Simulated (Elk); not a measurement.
# CuAu: equation of state with PBE

Crystal: CuAu.

```
Au Cu
1.0
     2.81075    0.00000    0.00000
     0.00000    2.81075    0.00000
     0.00000    0.00000    3.68500
Au Cu
1 1
Direct
  0.00000 0.00000 0.00000
  0.50000 0.50000 0.50000
```

```json
{
  "Program": "Elk 11.2.3 (patched build)",
  "Task": "equation of state",
  "Functional": "PBE",
  "Potentials or basis": "APW+lo converged",
  "rgkmax": "10",
  "k mesh": "9 × 9 × 7",
  "Occupations": "fermi-dirac, width 0.05 eV",
  "Spin": "no spin polarisation",
  "Muffin-tin radii": "Au 2.49, Cu 2.13 bohr",
  "gmaxvr": "20",
  "lmaxapw": "10",
  "lmaxo": "8",
  "nrmtscf": "1.5",
  "nxlo": "2",
  "lorbcnd": "yes",
  "nempty": "8",
  "epspot": "1e-06",
  "epsengy": "1e-05",
  "maxscl": "120",
  "tforce": "yes"
}
```

* Equilibrium volume: 14.98 Å³/atom
* Bulk modulus at fixed shape and positions: 142 GPa
* Pressure derivative of the bulk modulus: 5.6

Energy against volume, from the lowest point:
```csv
volume (Å³/atom),energy (meV/atom)
13.683,60.57
13.974,34.61
14.265,16.45
14.556,5.22
14.847,0.00
15.139,0.12
15.430,4.94
```

All runs of the series together: 5.3 min on 4 threads of Arm Neoverse V1, with other jobs on the host.

Caveat: the cell was scaled at fixed shape and fractional positions, which overstates the stiffness of a crystal with free parameters, most of all of layers and chains. The run has no spin-orbit coupling, so splittings on Au are missing.
